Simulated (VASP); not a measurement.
# ScS (Fm-3m) in VASP: further runs

The runs below take ScS through relaxation of cell and atoms, with PBEsol.

Program: VASP 6.6.1. These are calculated values, not measurements. Logs are shortened: lines on timing, memory, paths and dates and some standing lists are left out, and cuts for length are marked.

## (1) The structure

Symmetry: Fm-3m, No. 225, cubic system. Conventional cell: a = 5.166 Å, b = 5.166 Å, c = 5.166 Å, α = 90.00°, β = 90.00°, γ = 90.00°. Sc (site symmetry m-3m) is surrounded by 6 S at 2.58 Å. S (site symmetry m-3m) has 6 Sc at 2.58 Å as nearest neighbours.

## (2) Relaxation of cell and atoms, PBEsol

The input, INCAR:

```
ALGO = Normal
EDIFF = 1E-7
EDIFFG = -0.002
ENCUT = 520
GGA = PS
IBRION = 2
ISIF = 3
ISMEAR = 0
LASPH = T
LCHARG = F
LREAL = F
LWAVE = F
NELM = 100
NSW = 80
PREC = Accurate
SIGMA = 0.1
```

The input, KPOINTS:

```
k-points
0
Gamma
  14 14 14
```

The input, POSCAR:

```
ScS
1.0
    0.0000000000      2.5830000000      2.5830000000
    2.5830000000      0.0000000000      2.5830000000
    2.5830000000      2.5830000000      0.0000000000
Sc S
1 1
Direct
    0.5000000000      0.5000000000      0.5000000000
    0.0000000000      0.0000000000      0.0000000000
```

Potentials or basis: VASP PAW PBE potentials, release 64 (Sc_sv, S).

Command:

```bash
$ cat potpaw_PBE.64/Sc_sv/POTCAR potpaw_PBE.64/S/POTCAR > POTCAR
$ mpirun -np 1 vasp_std > vasp.out
```

OUTCAR:

```text
EDIFF = 1E-7
   EDIFFG = -0.002
   ENCUT = 520
   GGA = PS
   IBRION = 2
   ISIF = 3
   ISMEAR = 0
   LASPH = T
   LREAL = F
   NELM = 100
   NSW = 80
   PREC = Accurate

 ion  position               nearest neighbor table
   1  0.500  0.500  0.500-   2 2.58   2 2.58   2 2.58   2 2.58   2 2.58   2 2.58
   2  0.000  0.000  0.000-   1 2.58   1 2.58   1 2.58   1 2.58   1 2.58   1 2.58

  LATTYP: Found a face centered cubic cell.
 ALAT       =     5.1660000000

  Lattice vectors:

 A1 = (   0.0000000000,   2.5830000000,   2.5830000000)
 A2 = (   2.5830000000,   0.0000000000,   2.5830000000)
 A3 = (   2.5830000000,   2.5830000000,   0.0000000000)

Analysis of symmetry for initial positions (statically):
=====================================================================
 Subroutine PRICEL returns:
 Original cell was already a primitive cell.

 Routine SETGRP: Setting up the symmetry group for a
 face centered cubic supercell.

 Subroutine GETGRP returns: Found 48 space group operations
 (whereof 48 operations were pure point group operations)
 out of a pool of 48 trial point group operations.

The static configuration has the point symmetry O_h .

Analysis of symmetry for dynamics (positions and initial velocities):
=====================================================================
 Subroutine PRICEL returns:
 Original cell was already a primitive cell.

 Routine SETGRP: Setting up the symmetry group for a
 face centered cubic supercell.

 Subroutine GETGRP returns: Found 48 space group operations
 (whereof 48 operations were pure point group operations)
 out of a pool of 48 trial point group operations.

The dynamic configuration has the point symmetry O_h .

 Subroutine INISYM returns: Found 48 space group operations
 (whereof 48 operations are pure point group operations),
 and found     1 'primitive' translations

----------------------------------------------------------------------------------------

                                     Primitive cell

  volume of cell :      34.4670

  direct lattice vectors                    reciprocal lattice vectors
     0.000000000  2.583000000  2.583000000    -0.193573364  0.193573364  0.193573364
     2.583000000  0.000000000  2.583000000     0.193573364 -0.193573364  0.193573364
     2.583000000  2.583000000  0.000000000     0.193573364  0.193573364 -0.193573364

  length of vectors
     3.652913632  3.652913632  3.652913632     0.335278902  0.335278902  0.335278902

  position of ions in fractional coordinates (direct lattice)
     0.500000000  0.500000000  0.500000000
     0.000000000  0.000000000  0.000000000

  ion indices of the primitive-cell ions
   primitive index   ion index
                 1           1
                 2           2

----------------------------------------------------------------------------------------

 KPOINTS: k-points

Automatic generation of k-mesh.
 Grid dimensions read from file:
 generate k-points for:   14   14   14

 Generating k-lattice:

  Cartesian coordinates                     Fractional coordinates (reciprocal lattice)
    -0.013826669  0.013826669  0.013826669     0.071428571  0.000000000  0.000000000
     0.013826669 -0.013826669  0.013826669     0.000000000  0.071428571  0.000000000
     0.013826669  0.013826669 -0.013826669     0.000000000  0.000000000  0.071428571

  Length of vectors
     0.023948493  0.023948493  0.023948493

  Shift w.r.t. Gamma in fractional coordinates (k-lattice)
     0.000000000  0.000000000  0.000000000

 Subroutine IBZKPT returns following result:
 ===========================================

 Found    104 irreducible k-points:

 Following reciprocal coordinates:
            Coordinates               Weight
  0.000000  0.000000  0.000000      1.000000
  0.071429  0.000000  0.000000      8.000000
  0.142857  0.000000  0.000000      8.000000
  0.214286  0.000000  0.000000      8.000000
  0.285714  0.000000  0.000000      8.000000
  0.357143  0.000000  0.000000      8.000000
[... 16 lines left out ...]
  0.214286  0.142857  0.000000     24.000000
  0.285714  0.142857  0.000000     24.000000
 [... further k-points ...]
   k-points           NKPTS =    104   k-points in BZ     NKDIM =    104   number of bands    NBANDS=     12
   number of dos      NEDOS =    301   number of ions     NIONS =      2
   total plane-waves  NPLWV =  21952
   dimension x,y,z NGX =    28 NGY =   28 NGZ =   28
   dimension x,y,z NGXF=    56 NGYF=   56 NGZF=   56
   ions per type =               1   1
   NGX,Y,Z   is equivalent  to a cutoff of  12.74, 12.74, 12.74 a.u.
   NGXF,Y,Z  is equivalent  to a cutoff of  25.49, 25.49, 25.49 a.u.
 SYSTEM =  unknown system
   PREC   = accura    normal or accurate (medium, high low for compatibility)
   ISTART =      0    job   : 0-new  1-cont  2-samecut
   ICHARG =      2    charge: 1-file 2-atom 10-const
   ISPIN  =      1    spin polarized calculation?
   LNONCOLLINEAR =      F non collinear calculations
   LSORBIT =      F    spin-orbit coupling
   LASPH  =      T    aspherical Exc in radial PAW
   ENCUT  =  520.0 eV  38.22 Ry    6.18 a.u.   6.79  6.79  6.79*2*pi/ulx,y,z
   NELM   =    100;   NELMIN=  2; NELMDL= -5     # of ELM steps
   EDIFF  = 0.1E-06   stopping-criterion for ELM
   LREAL  =      F    real-space projection
   EDIFFG = -.2E-02   stopping-criterion for IOM
   NSW    =     80    number of steps for IOM
   IBRION =      2    ionic relax: 0-MD 1-quasi-New 2-CG
   NFREE  =      1    steps in history (QN), initial steepest desc. (CG)
   ISIF   =      3    stress and relaxation
   ISYM   =      2    0-nonsym 1-usesym 2-fastsym
   POTIM  = 0.5000    time-step for ionic-motion
   TEBEG  =    0.0;   TEEND  =   0.0 temperature during run
   PSTRESS=    0.0 pullay stress
   NELECT =      17.0000    total number of electrons
   NUPDOWN=      -1.0000    fix difference up-down
   EMIN   =  10.00;   EMAX   =-10.00  energy-range for DOS
   EFERMI =   0.00;   METHOD = LEGACY
   ISMEAR =     0;   SIGMA  =   0.10  broadening in eV -4-tet -1-fermi 0-gaus
   EFERMI_NEDOS =   21; number of points for ismear=-14 and -15
   IALGO  =     38    algorithm
   IMIX   =      4    mixing-type and parameters
     AMIX     =   0.40;   BMIX     =  1.00
     AMIX_MAG =   1.60;   BMIX_MAG =  1.00
  volume/ion in A,a.u.               =      17.23       116.30
  Fermi-wavevector in a.u.,A,eV,Ry     =   1.293471  2.444306 22.763465  1.673068
  Thomas-Fermi vector in A             =   2.425115
   LORBIT       =      0    0 simple, 1 ext, 2 COOP (PROOUT), +10 PAW based schemes
   GGA     = PS    functional components
   LHFCALC =     F    Hartree Fock is set to
   AEXX    =    0.0000 exact exchange contribution
   IVDW    =     0    specifies the selected vdW correction
   LEPSILON=     F    determine dielectric tensor
   LRPA    =     F    only Hartree local field effects (RPA)
 conjugate gradient relaxation of ions
 non-spin polarized calculation
 Gauss-broadening in eV      SIGMA  =   0.10
  energy-cutoff  :      520.00
  volume of cell :       34.47
 maximum number of plane-waves:       944
   NGX = 13   NGY = 13   NGZ = 13

--------------------------------------- Ionic step        1  -------------------------------------------

 number of electron      17.0000001 magnetization

 Free energy of the ion-electron system (eV)
  ---------------------------------------------------
  ext. energy  EPLUGINS =         0.00000000
  ---------------------------------------------------
  free energy    TOTEN  =       -14.96625845 eV

  energy without entropy =      -14.95939678  energy(sigma->0) =      -14.96282762

------------------------ aborting loop because EDIFF is reached ----------------------------------------

  FORCE on cell =-STRESS in cart. coord.  units (eV):
  Direction    XX          YY          ZZ          XY          YZ          ZX
  --------------------------------------------------------------------------------------
  -------------------------------------------------------------------------------------
  Total       -0.1762420     -0.1762420     -0.1762420      0.0000000      0.0000000      0.0000000
  in kB       -8.1925061     -8.1925061     -8.1925061      0.0000000      0.0000000      0.0000000
  external PRESSURE =      -8.1925061 kB  Pullay stress =       0.0000000 kB
[... 57 lines left out ...]
  energy  without entropy=      -14.9598139144  energy(sigma->0) =      -14.96321128

--------------------------------------- Ionic step        3  -------------------------------------------

 number of electron      17.0000000 magnetization

 Free energy of the ion-electron system (eV)
  ---------------------------------------------------
  ext. energy  EPLUGINS =         0.00000000
  ---------------------------------------------------
  free energy    TOTEN  =       -14.96692938 eV

  energy without entropy =      -14.96010715  energy(sigma->0) =      -14.96351827

 E-fermi :   7.7407     XC(G=0): -11.0971

 val. band max:        7.7355647505   @ k =  -0.1429   0.0714   0.0000
 cond. band min:       7.7491450319   @ k =   0.5000   0.2143   0.0000
 fundamental gap:      0.0135802814
 Fermi energy:         7.7406550009

 k-point     1 :       0.0000    0.0000    0.0000
  band No.  band energies     occupation
      1     -42.2951      2.00000
      2     -20.9996      2.00000
      3     -20.9996      2.00000
      4     -20.9996      2.00000
      5      -7.8750      2.00000
      6       4.7993      2.00000
      7       4.7993      2.00000
      8       4.7993      2.00000
      9       7.3887      2.00000
     10       7.3887      2.00000
     11       7.3887      2.00000
     12       7.9156      0.01336
[... 331 lines left out ...]
 k-point    24 :       0.2857    0.1429    0.0000
  band No.  band energies     occupation
      1     -42.2840      2.00000
      2     -21.1023      2.00000
      3     -21.0233      2.00000
      4     -21.0199      2.00000
      5      -7.1543      2.00000
      6       1.9067      2.00000
      7       3.4113      2.00000
      8       3.6704      2.00000
      9       7.0967      2.00000
     10       8.6022      0.00000
     11       9.0116      0.00000
     12       9.4782      0.00000

 [... further k-points ...]

------------------------ aborting loop because EDIFF is reached ----------------------------------------

  FORCE on cell =-STRESS in cart. coord.  units (eV):
  Direction    XX          YY          ZZ          XY          YZ          ZX
  --------------------------------------------------------------------------------------
  -------------------------------------------------------------------------------------
  Total       -0.0001462     -0.0001462     -0.0001462      0.0000000     -0.0000000      0.0000000
  in kB       -0.0068457     -0.0068457     -0.0068457      0.0000000     -0.0000000      0.0000000
  external PRESSURE =      -0.0068457 kB  Pullay stress =       0.0000000 kB
[... 17 lines left out ...]
  FREE ENERGIE OF THE ION-ELECTRON SYSTEM (eV)
  ---------------------------------------------------
  free  energy   TOTEN  =       -14.9669293840 eV

  energy  without entropy=      -14.9601071535  energy(sigma->0) =      -14.96351827

 reached required accuracy - stopping structural energy minimisation
```

Wall time 76 s (1 thread of AMD EPYC 7R13 (Zen 3), shared host); peak memory 0.16 GiB.

What came out:

| Property | Result |
| --- | --- |
| Free energy | -14.9669 eV |
| Relaxed volume | 17.10 Å³/atom |
| Relaxed cell | a = 3.644 Å, b = 3.644 Å, c = 3.644 Å, α = 60.00°, β = 60.00°, γ = 60.00° |
| Space group after relaxing (to 0.05 Å) | Fm-3m (No. 225) |
| Energy gained by relaxing | 0.3 meV/atom |
| Ionic steps | 3 |
| Pressure after relaxing | 0.0 GPa |
| Band gap on the k mesh | none (metal or under the smearing width) |

The path:
```csv
step,energy change (eV),largest force (eV/Å),pressure (GPa),volume (Å³)
1,0.0000,0.0000,-0.82,34.47
2,-0.0004,0.0000,0.58,34.03
3,-0.0007,0.0000,0.00,34.21
```

Final structure:
```cif
data_structure
_symmetry_space_group_name_H-M 'P 1'
_symmetry_Int_Tables_number 1
_cell_length_a 3.6437
_cell_length_b 3.6437
_cell_length_c 3.6437
_cell_angle_alpha 60.000
_cell_angle_beta 60.000
_cell_angle_gamma 60.000
_cell_volume 34.21
loop_
_atom_site_label
_atom_site_type_symbol
_atom_site_fract_x
_atom_site_fract_y
_atom_site_fract_z
_atom_site_occupancy
Sc1 Sc 0.50000 0.50000 0.50000 1
S1 S 0.00000 0.00000 0.00000 1
```

Caveat: the PAW data sets were made with another functional, which shifts forces and pressure a little.

## (3) Relaxation of cell and atoms, PBEsol

This run uses another cell than the first one, of 17.10 Å³/atom, 0.992 times its volume.

INCAR is that of step 2.

KPOINTS is that of step 2.

The input, POSCAR:

```
ScS                                     
1.0
    0.0000000000      2.5764835488      2.5764835488
    2.5764835488      0.0000000000      2.5764835488
    2.5764835488      2.5764835488      0.0000000000
  Sc              S             
     1     1
Direct
     0.5000000000000000    0.5000000000000000    0.5000000000000000
     0.0000000000000000    0.0000000000000000    0.0000000000000000
```

Potentials or basis: VASP PAW PBE potentials, release 64 (Sc_sv, S).

Command:

```bash
$ cat potpaw_PBE.64/Sc_sv/POTCAR potpaw_PBE.64/S/POTCAR > POTCAR
$ mpirun -np 1 vasp_std > vasp.out
```

OUTCAR:

```text
EDIFF = 1E-7
   EDIFFG = -0.002
   ENCUT = 520
   GGA = PS
   IBRION = 2
   ISIF = 3
   ISMEAR = 0
   LASPH = T
   LREAL = F
   NELM = 100
   NSW = 80
   PREC = Accurate

 ion  position               nearest neighbor table
   1  0.500  0.500  0.500-   2 2.58   2 2.58   2 2.58   2 2.58   2 2.58   2 2.58
   2  0.000  0.000  0.000-   1 2.58   1 2.58   1 2.58   1 2.58   1 2.58   1 2.58

  LATTYP: Found a face centered cubic cell.
 ALAT       =     5.1529670976

  Lattice vectors:

 A1 = (   0.0000000000,   2.5764835488,   2.5764835488)
 A2 = (   2.5764835488,   0.0000000000,   2.5764835488)
 A3 = (   2.5764835488,   2.5764835488,   0.0000000000)

Analysis of symmetry for initial positions (statically):
=====================================================================
 Subroutine PRICEL returns:
 Original cell was already a primitive cell.

 Routine SETGRP: Setting up the symmetry group for a
 face centered cubic supercell.

 Subroutine GETGRP returns: Found 48 space group operations
 (whereof 48 operations were pure point group operations)
 out of a pool of 48 trial point group operations.

[... 178 lines left out ...]
      6       4.7992      2.00000
      7       4.7992      2.00000
      8       4.7992      2.00000
      9       7.3887      2.00000
     10       7.3887      2.00000
     11       7.3887      2.00000
     12       7.9156      0.01336
[... 331 lines left out ...]
 k-point    24 :       0.2857    0.1429    0.0000
  band No.  band energies     occupation
      1     -42.2839      2.00000
      2     -21.1022      2.00000
      3     -21.0232      2.00000
      4     -21.0198      2.00000
      5      -7.1544      2.00000
      6       1.9066      2.00000
      7       3.4113      2.00000
      8       3.6703      2.00000
      9       7.0967      2.00000
     10       8.6022      0.00000
     11       9.0117      0.00000
     12       9.4782      0.00000

 [... further k-points ...]

------------------------ aborting loop because EDIFF is reached ----------------------------------------

  FORCE on cell =-STRESS in cart. coord.  units (eV):
  Direction    XX          YY          ZZ          XY          YZ          ZX
  --------------------------------------------------------------------------------------
  -------------------------------------------------------------------------------------
  Total       -0.0001333     -0.0001333     -0.0001333     -0.0000000     -0.0000000      0.0000000
  in kB       -0.0062445     -0.0062445     -0.0062445     -0.0000000     -0.0000000      0.0000000
  external PRESSURE =      -0.0062445 kB  Pullay stress =       0.0000000 kB

 VOLUME and BASIS-vectors are now :
 -----------------------------------------------------------------------------
  energy-cutoff  :      520.00
  volume of cell :       34.21
      direct lattice vectors                 reciprocal lattice vectors
     0.000000000  2.576483549  2.576483549    -0.194062951  0.194062951  0.194062951
     2.576483549  0.000000000  2.576483549     0.194062951 -0.194062951  0.194062951
     2.576483549  2.576483549  0.000000000     0.194062951  0.194062951 -0.194062951

 POSITION                                       TOTAL-FORCE (eV/Angst)
 -----------------------------------------------------------------------------------
      2.57648      2.57648      2.57648        -0.000000      0.000000     -0.000000
      0.00000      0.00000      0.00000         0.000000     -0.000000      0.000000
 -----------------------------------------------------------------------------------
    total drift:                                0.000000      0.000000      0.000000

  FREE ENERGIE OF THE ION-ELECTRON SYSTEM (eV)
  ---------------------------------------------------
  free  energy   TOTEN  =       -14.9667850541 eV

  energy  without entropy=      -14.9599628519  energy(sigma->0) =      -14.96337395

 reached required accuracy - stopping structural energy minimisation
```

CONTCAR:

```text
ScS
   1.00000000000000
     0.0000000000000000    2.5764835488000002    2.5764835488000002
     2.5764835488000002    0.0000000000000000    2.5764835488000002
     2.5764835488000002    2.5764835488000002    0.0000000000000000
  Sc              S
     1     1
Direct
     0.5000000000000000    0.5000000000000000    0.5000000000000000
     0.0000000000000000    0.0000000000000000    0.0000000000000000

  0.00000000E+00  0.00000000E+00  0.00000000E+00
  0.00000000E+00  0.00000000E+00  0.00000000E+00
```

Run time: 45 s. Hardware: 1 thread of AMD EPYC 7R13 (Zen 3), shared host; peak memory 0.16 GiB.

What came out:

* Free energy: -14.9668 eV
* Pressure after relaxing: 0.0 GPa
* Band gap on the k mesh: none (metal or under the smearing width)

Final structure:
```
CELL_PARAMETERS angstrom
0.00000 2.57648 2.57648
2.57648 0.00000 2.57648
2.57648 2.57648 0.00000
ATOMIC_POSITIONS crystal
Sc 0.50000 0.50000 0.50000
S 0.00000 0.00000 0.00000
```

Caveat: the relaxation stopped at its first step, so nothing moved; the PAW data sets were made with another functional, which shifts forces and pressure a little.
